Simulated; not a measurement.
SrC2 (distorted cell), a single point

With the program's Python interface.

Run as a notebook:

**Cell 1**
```python
import warnings

import dft
import numpy as np
```

**Cell 2**
```python
warnings.simplefilter("ignore", dft.DeckWarning)

lattice = dft.Lattice.of(
    (-1.91403, 2.14049, 3.40034),
    (2.02136, -1.88259, 3.30878),
    (1.95211, 1.92067, -3.24352),
)
sites = [
    ("Sr", (0.00138, 0.99709, 0.00254)),
    ("C", (0.41406, 0.41641, 0.00405)),
    ("C", (0.59526, 0.59536, 0.00995)),
]
xtal = dft.Crystal(lattice=lattice)
for symbol, position in sites:
    xtal = xtal.atom(symbol, position)

xtal.resolved().sites[-1]
```
Output:
```text
Site(symbol='C', position=(0.59526, 0.59536, 0.00995), moment=None, axis=None, held=None, saved=None)
```

**Cell 3**
```python
# the calculation
calculation = (
    xtal.calculation()
    .functional(dft.Functional.PBESOL, dispersion="d3bjatm")
    .basis(470)
    .kpoints(3, 3, 3)  # the mesh must be finer for metals
    .occupations(dft.OccupationsMethod.FIXED)  # no smearing
    .eigensolver("davidson", mixed_precision=False)
    .scf(tolerance=1e-09, extra_bands=12, algorithm="density_mixing")
    .band_table()
    .density_of_states(energy_step=0.1, nscf_kmesh_spacing=0.3)
    .electric_field_gradient()
    .stress()  # GPa
)
out = calculation.run(threads=1)
r = out.report
```

**Cell 4**
```python
r["kweights"]
```
Output:
```text
[0.037037037037037035, 0.07407407407407407, 0.07407407407407407, 0.07407407407407407,
 0.07407407407407407, 0.07407407407407407, 0.07407407407407407, 0.07407407407407407,
 0.07407407407407407, 0.07407407407407407, 0.07407407407407407, 0.07407407407407407,
 0.07407407407407407, 0.07407407407407407]
```

**Cell 5**
```python
r["mixing_algorithm"], r["preconditioner"], r["eigensolver"]
```
Output:
```text
('MSR1', 'none', 'davidson')
```

**Cell 6**
```python
n_atoms = len(r["lattice"]["sites"])
print("F =", round(r["free_energy_ev"], 4), "eV for", n_atoms, "atoms")
print("E(sigma -> 0) =", round(r["energy_sigma0_ev"], 4), "eV, TS =", round(r["entropy_ts_ev"], 5), "eV")
print("closed by", r["closed_by"], "after", r["n_iterations"], "iterations")
```
Output:
```text
F = -3985.5768 eV for 3 atoms
E(sigma -> 0) = -3985.5768 eV, TS = 0.0 eV
closed by deck_thresholds after 7 iterations
```

**Cell 7**
```python
# the band energy is the weighted sum of filled levels
eps, occ = np.array(r["eigenvalues_ev"]), np.array(r["occupations"])
wk = np.tile(r["kweights"], len(eps) // len(r["kweights"]))
print(f"sum of w f eps = {wk @ (eps * occ).sum(axis=1):.4f} eV, reported band energy {r['components']['e_band']:.4f} eV")
```
Output:
```text
sum of w f eps = -104.0654 eV, reported band energy -104.0654 eV
```

**Cell 8**
```python
dos = out.density_of_states()
energy = np.asarray(dos.energies_ev) - dos.fermi_ev
top = min(levels[-1] for levels in r["eigenvalues_ev"]) - dos.fermi_ev  # the computed bands end here
for spin, channel in enumerate(dos.channels):
    g = np.asarray(channel.g_bin_mean_per_ev)
    peak = np.where(np.abs(energy) < 8, g, 0).argmax()
    print(f"channel {spin}: g(E_F) = {np.interp(0.0, energy, g):.3f} states/eV, highest peak within 8 eV {g[peak]:.2f} at {energy[peak]:.2f} eV")
grid = np.arange(-6, min(4, top), 0.5)
columns = [grid] + [np.interp(grid, energy, ch.g_bin_mean_per_ev) for ch in dos.channels]
np.savetxt("dos_src2.dat", np.column_stack(columns), fmt="%.3f", header="E-EF (eV), states/eV by channel")
```
Output:
```text
channel 0: g(E_F) = 0.443 states/eV, highest peak within 8 eV 5.95 at -1.81 eV
```

**Cell 9**
```python
print("doubts on the final state:", r["published_state_doubts"] or "none")
print("warnings:", sorted({n["data"]["kind"] for n in out.notices if n["data"].get("severity") in ("warning", "doubt")}) or "none")
```
Output:
```text
doubts on the final state: none
warnings: none
```

**Cell 10**
```python
for row in r["efg"]:
    print({k: round(v, 4) if isinstance(v, float) else v for k, v in row.items() if not isinstance(v, (list, dict))})
```
Output:
```text
{'site': 1, 'element': 'Sr', 'v_zz_1e21_v_m2': -5.9506, 'eta': 0.4179, 'by_run_symmetry': 'allowed', 'electrostatic_potential_v': -5507.4934}
{'site': 2, 'element': 'C', 'v_zz_1e21_v_m2': -7.0584, 'eta': 0.0148, 'by_run_symmetry': 'allowed', 'electrostatic_potential_v': -415.6221}
{'site': 3, 'element': 'C', 'v_zz_1e21_v_m2': -7.1069, 'eta': 0.015, 'by_run_symmetry': 'allowed', 'electrostatic_potential_v': -415.6398}
```

**Cell 11**
```python
# pressure is a third of the trace
sigma = r["stress_gpa"]
voigt = [sigma[0][0], sigma[1][1], sigma[2][2], sigma[1][2], sigma[0][2], sigma[0][1]]
print("stress xx yy zz yz xz xy (GPa, compression positive):", " ".join(f"{s:.3f}" for s in voigt))
print("P =", round(10 * float(np.mean(voigt[:3])), 2), "kbar")
```
Output:
```text
stress xx yy zz yz xz xy (GPa, compression positive): 0.050 -1.215 20.747 0.518 0.250 -0.772
P = 65.27 kbar
```

`dos_src2.dat`, as written:
```text
# E-EF (eV), states/eV by channel
-6.000 0.000
-5.500 0.000
-5.000 0.000
-4.500 0.000
-4.000 0.000
-3.500 2.396
-3.000 1.890
-2.500 1.014
-2.000 3.237
-1.500 2.864
-1.000 0.789
-0.500 2.105
0.000 0.443
0.500 0.000
1.000 0.000
1.500 0.000
2.000 0.121
2.500 0.311
3.000 0.497
3.500 0.838
```

These settings explore the input space; cutoff and mesh may be short of convergence. Along an axis with an odd division the mesh misses the point at one half; a gap read on a finite mesh is an upper bound on this functional's gap. Semilocal gaps usually lie well under measured ones. With fixed filling the reported Fermi level is the top filled level among the k-points of the SCF. Energy and stress may still move on a finer k-point mesh. The crystal has a gap of about 2.05 eV on the mesh; bins of finite width blur the band edges. The cell is a database structure, distorted on purpose. Gaps and levels are Kohn-Sham values on a finite set of k-points, without spin-orbit coupling. The density of states is complete only as far up as bands were computed. The script silences the warnings on its input, which a real study should read. Finished in 14 s on 1 thread of Arm Neoverse V1, on a shared host, peak memory 0.42 GiB.

(Lines on the test bed's own set-up are left out of the output.)
